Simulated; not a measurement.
**HfO2: equation of state with LDA**

The system is HfO2.

```xyz
3
Lattice="0.0000 2.5575 2.5575 2.5575 0.0000 2.5575 2.5575 2.5575 0.0000" Properties=species:S:1:pos:R:3 pbc="T T T"
Hf    0.0000    0.0000    0.0000
O     3.8363    3.8363    3.8363
O     1.2788    1.2788    1.2788
```

Measurements of this composition are mostly on another form, of space group No. 14.

```
Program             : unnamed code
Task                : equation of state
Functional          : LDA
Potentials or basis : built-in PAW
Cutoff              : 420 eV
Density cutoff      : 1680 eV
k mesh              : 9 × 9 × 9
Occupations         : fermi-dirac, width 0.05 eV
Spin                : spin-orbit coupling, no magnetisation
```

The equilibrium volume is 10.41 Å³/atom (rough: see the caveat) and the bulk modulus is 276 GPa (rough).

Energy against volume, from the lowest point:
| volume (Å³/atom) | energy (meV/atom) |
| --- | --- |
| 10.483 | 0.00 |
| 10.706 | 6.58 |
| 10.929 | 20.33 |
| 11.152 | 40.56 |
| 11.375 | 66.63 |
| 11.598 | 98.03 |
| 11.821 | 134.11 |

All runs of the series together: 28 s on 2 threads of AMD EPYC 7B13 (Zen 3), with other jobs on the host.

Caveat: the minimum lies near or beyond the end of the volumes run.
